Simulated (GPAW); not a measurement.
# BaTiO3 (P4mm) in GPAW: a series of runs, part 2 of 2

GPAW 26.7.0. The steps go on from the part before.

## (3) Single point, LDA+U (volume scaled by 0.92)

File run.py:

```python
from ase.dft.bandgap import bandgap
from ase.io import read, write
from ase.units import GPa
from gpaw import GPAW, PW

atoms = read('BaTiO3.cif')

calc = GPAW(mode=PW(600),
            xc='LDA',
            kpts={'size': (6, 6, 6), 'gamma': True},
            occupations={'name': 'fermi-dirac', 'width': 0.05},
            setups={'Ti': ':d,1.0'},
            nbands=36,
            convergence={'density': 1e-05, 'energy': 1e-05},
            maxiter=80,
            txt='gpaw.txt')
atoms.calc = calc
energy = atoms.get_potential_energy()
forces = atoms.get_forces()
stress = atoms.get_stress()
calc.write('gs.gpw')
write('result.traj', atoms)
print(f'Energy: {energy:.6f} eV')
print('Forces (eV/A):')
print(forces.round(4))
print('Stress (GPa):', (stress / GPa).round(3))
print('Fermi level:', round(calc.get_fermi_level(), 4), 'eV')
print(f'Gap: {bandgap(calc)[0]:.4f} eV, direct: {bandgap(calc, direct=True)[0]:.4f} eV')
```

File BaTiO3.cif:

```cif
data_BaTiO3
_cell_length_a 3.89016079
_cell_length_b 3.89016079
_cell_length_c 3.90786190
_cell_angle_alpha 90.00000000
_cell_angle_beta 90.00000000
_cell_angle_gamma 90.00000000
_space_group_name_H-M_alt 'P4mm'
_space_group_name_Hall 'P 4 -2'
_space_group_IT_number 99
loop_
_space_group_symop_operation_xyz
'x,y,z'
'-y,x,z'
'-x,-y,z'
'y,-x,z'
'-x,y,z'
'y,x,z'
'x,-y,z'
'-y,-x,z'
loop_
_atom_site_label
_atom_site_type_symbol
_atom_site_symmetry_multiplicity
_atom_site_Wyckoff_symbol
_atom_site_fract_x
_atom_site_fract_y
_atom_site_fract_z
_atom_site_occupancy
Ba1 Ba 1 a 0.0000000000 0.0000000000 0.0000000000 1
Ti1 Ti 1 b 0.5000000000 0.5000000000 0.4900000000 1
O1 O 2 c 0.0000000000 0.5000000000 0.5170000000 1
O2 O 1 b 0.5000000000 0.5000000000 0.0190000000 1
```

Potentials or basis: the program's PAW data sets (release 1.2.1) made for this functional, pw.

Run with:

```sh
$ OMP_NUM_THREADS=1 python run.py
```

Hardware: 1 thread of Arm Neoverse V2, shared host.

It converged, with:

```yaml
Free_energy: -42.7583 eV
Pressure: 4.8 GPa
Largest_force: 0.367 eV/Å
Band_gap_on_the_k_mesh: 2.01 eV, indirect (least direct gap 2.23 eV)
```

Forces on the atoms (eV/Å):
```
Ba   0.000  0.000  0.109
Ti   0.000  0.000  0.367
O    0.000  0.000 -0.093
O    0.000  0.000 -0.093
O    0.000  0.000 -0.289
```

Stress tensor (GPa, compression positive):
```
4.38 0.00 0.00
0.00 4.38 0.00
0.00 0.00 5.68
```

Levels at points of the mesh, in eV from the valence-band top:
| k point | band 16 | band 17 | band 18 | band 19 | band 20 | band 21 | band 22 | band 23 | band 24 | band 25 |
| --- | --- | --- | --- | --- | --- | --- | --- | --- | --- | --- |
| (0.00, 0.00, 0.00) | -1.40 | -1.31 | -0.22 | -0.22 | -0.21 | 2.01 | 2.24 | 2.24 | 4.67 | 4.72 |
| (0.00, 0.00, 0.50) | -2.07 | -2.05 | -2.05 | -0.71 | -0.71 | 2.22 | 4.13 | 4.13 | 4.70 | 6.93 |
| (0.50, 0.00, 0.00) | -2.18 | -1.94 | -1.83 | -0.96 | -0.84 | 2.43 | 4.06 | 4.09 | 4.74 | 6.77 |
| (0.50, 0.00, 0.50) | -3.02 | -1.72 | -0.84 | -0.83 | -0.18 | 4.10 | 4.15 | 4.53 | 5.64 | 8.25 |
| (0.50, 0.50, 0.00) | -3.06 | -1.75 | -0.91 | -0.91 | -0.10 | 4.12 | 4.12 | 4.55 | 5.48 | 8.26 |
| (0.50, 0.50, 0.50) | -2.35 | -2.32 | -0.09 | -0.09 | 0.00 | 4.86 | 4.86 | 4.87 | 6.92 | 7.05 |

Caveat: the cutoff is short for stress and forces, so pressures can be off by a GPa or more; spin-orbit coupling is left out, which moves the levels of the heavy elements.

## (4) Molecular dynamics, PBE+D3(BJ)

File run.py:

```python
import numpy as np
import time
from ase import units
from ase.calculators.mixing import SumCalculator
from ase.io import read
from ase.md.nose_hoover_chain import NoseHooverChainNVT
from ase.md.velocitydistribution import MaxwellBoltzmannDistribution, Stationary
from dftd3.ase import DFTD3
from gpaw import GPAW, PW

atoms = read('BaTiO3.xyz')

calc = GPAW(mode=PW(560),
            xc='PBE',
            kpts={'size': (3, 3, 3), 'gamma': True},
            occupations={'name': 'fermi-dirac', 'width': 0.1},
            nbands=36,
            convergence={'density': 1e-05},
            maxiter=150,
            symmetry={'point_group': False},
            txt='gpaw.txt')
atoms.calc = SumCalculator([calc, DFTD3(method='pbe', damping='d3bj')])
rng = np.random.default_rng(310)
MaxwellBoltzmannDistribution(atoms, temperature_K=200, force_temp=True, rng=rng)
Stationary(atoms)
dyn = NoseHooverChainNVT(atoms, 2.0 * units.fs, temperature_K=200, tdamp=50 * units.fs,
      trajectory='md.traj', logfile='-')
start = time.time()
for _ in dyn.irun(30):
    if time.time() - start > 720:  # wall-time guard, s
        break
```

File BaTiO3.xyz:

```xyz
5
Lattice="3.9998000000 0.0000000000 0.0000000000 0.0000000000 3.9998000000 0.0000000000 0.0000000000 0.0000000000 4.0180000000" Properties=species:S:1:pos:R:3 pbc="T T T"
Ba     0.0000000000      0.0000000000      0.0000000000
Ti     1.9999000000      1.9999000000      1.9688200000
O      0.0000000000      1.9999000000      2.0773060000
O      1.9999000000      0.0000000000      2.0773060000
O      1.9999000000      1.9999000000      0.0763420000
```

Potentials or basis: GPAW PAW data sets (gpaw-data 1.2.1), pw.

Run with:

```sh
$ OMP_NUM_THREADS=1 python run.py
```

The path:
```
step  potential energy change (eV)  largest force (eV/Å)  temperature (K)
   1                        0.0000                0.4612              200
   2                        0.0062                0.4748              190
   3                        0.0129                0.4720              180
   4                        0.0196                0.4729              170
   5                        0.0259                0.4618              160
   6                        0.0316                0.4384              152
   7                        0.0366                0.4776              145
   8                        0.0407                0.5313              139
   9                        0.0439                0.5728              134
  10                        0.0464                0.6004              131
  11                        0.0484                0.6139              129
  12                        0.0501                0.6145              127
  13                        0.0519                0.6069              125
  14                        0.0545                0.6012              123
  15                        0.0582                0.6127              119
  16                        0.0633                0.6569              112
  17                        0.0699                0.7394              104
  18                        0.0774                0.8495               94
  19                        0.0848                1.0296               84
  20                        0.0906                1.2329               77
  21                        0.0931                1.3885               75
  22                        0.0913                1.4792               80
  23                        0.0849                1.4965               93
  24                        0.0746                1.4427              112
  25                        0.0621                1.3300              135
  26                        0.0496                1.1768              160
  27                        0.0387                1.0041              183
  28                        0.0307                0.8314              203
  29                        0.0259                0.6744              219
  30                        0.0241                0.6401              231
  31                        0.0246                0.7101              239
```

Caveat: the k mesh is coarse (spacing up to 0.52 Å⁻¹), so the values aren't converged; the real-space grid changes only in steps as the cell moves. The run has no spin-orbit coupling, so splittings on Ba are missing.

## (5) Overview

```csv
task,level,potentials or basis,U,cell,k mesh,cutoff (eV),smearing,maxiter,data set,supercell,supercell k mesh,temperature,mesh quality,gap on the mesh (eV),pressure (GPa),largest force (eV/Å)
single point,PBE+U,"JTH PAW 2.0, PBE, pw",Ti d U = 3 eV,as given,6 × 6 × 6,650,fermi-dirac 0.05 eV,80,"Ba jth, O jth, Ti jth",-,-,-,not flagged,2.29,5.5,0.30
single point,LDA+U,"the program's PAW data sets (release 1.2.1) made for this functional, pw",Ti d U = 1 eV,volume scaled by 0.92,6 × 6 × 6,600,fermi-dirac 0.05 eV,80,-,-,-,-,not flagged,2.01,4.8,0.37
molecular dynamics,PBE+D3(BJ),"GPAW PAW data sets (gpaw-data 1.2.1), pw",-,as given,3 × 3 × 3,560,fermi-dirac 0.1 eV,150,-,1 × 1 × 1,3 × 3 × 3,200 K,coarse,-,-,-
```

Alike in all rows: no spin polarisation.

Caveats: some runs use coarse meshes; the cutoff is short for stress and forces, so pressures can be off by a GPa or more (some runs); spin-orbit coupling is left out, which moves the levels of the heavy elements (some runs); this set's barium file shifts pressures by 1.5 GPa and gaps by 0.1 eV against other sets (some runs); the program truncates these outside data sets (some runs); the real-space grid changes only in steps as the cell moves (some runs).

Total energies depend on the potentials used, so only differences within one code and one set of settings carry meaning.
